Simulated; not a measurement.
NiTe2 (Melonite):

```
Te Ni
1.0
     3.86100    0.00000    0.00000
    -1.93050    3.34372    0.00000
     0.00000    0.00000    5.29700
Te Ni
2 1
Direct
  0.66667 0.33333 0.75000
  0.33333 0.66667 0.25000
  0.00000 0.00000 0.00000
```

- Program: an electronic-structure code
- Task: relaxation of cell and atoms
- Functional: revPBE
- Dispersion: D4
- Potentials or basis: built-in PAW
- Cutoff: 420 eV (not typed: the program's choice for these potentials)
- k mesh: 8 × 8 × 5
- Occupations: fermi-dirac, width 0.05 eV
- Spin: collinear spin, ferromagnetic start
- Starting moments: [0.0, 0.0, 1.0] μB

At the start: volume 22.79 Å³/atom.

Problem. Where does the relaxation end?

Solution. It ends after 6 steps and the volume is 21.49 Å³/atom (-5.7 %); space group P-3m1 (No. 164, to 0.05 Å); moment 0.00 μB per cell.

The path:
| step | energy change (eV) | largest force (eV/Å) | volume (Å³) |
| --- | --- | --- | --- |
| 1 | 0.0000 | 0.0902 | 68.38 |
| 2 | -0.0440 | 0.0318 | 65.56 |
| 3 | -0.0520 | 0.0586 | 64.28 |
| 4 | -0.0526 | 0.0196 | 64.48 |
| 5 | -0.0527 | 0.0001 | 64.48 |
| 6 | -0.0517 | 0.0000 | 64.48 |

Final structure:
```xyz
3
Lattice="3.8382 0.0000 0.0000 -1.9191 3.3240 0.0000 0.0000 0.0000 5.0538" Properties=species:S:1:pos:R:3 pbc="T T T"
Te    1.9191    1.1080    3.7413
Te    0.0000    2.2160    1.3125
Ni    0.0000    0.0000    0.0000
```

Caveat: the plane-wave basis is chosen anew once the cell has moved, so the energies of steps on either side of that aren't comparable; the PAW data sets come from PBE, with cores solved anew for the run's functional, which leaves a small shift of forces and pressure; the starting moments weren't kept.

The revPBE+D4 cell relaxation behind this (3 atoms in its input) took 36 s of wall time on 2 threads of Intel Xeon 6975P-C (Granite Rapids), with a peak memory of 0.51 GiB. The command was `dft run input.yaml --threads 2 --pin off --max-ram 5632MiB --backend cpu --events-out ev --progress --plain --runs-dir out`. The host was shared, so the time is rough. The program was a development build.
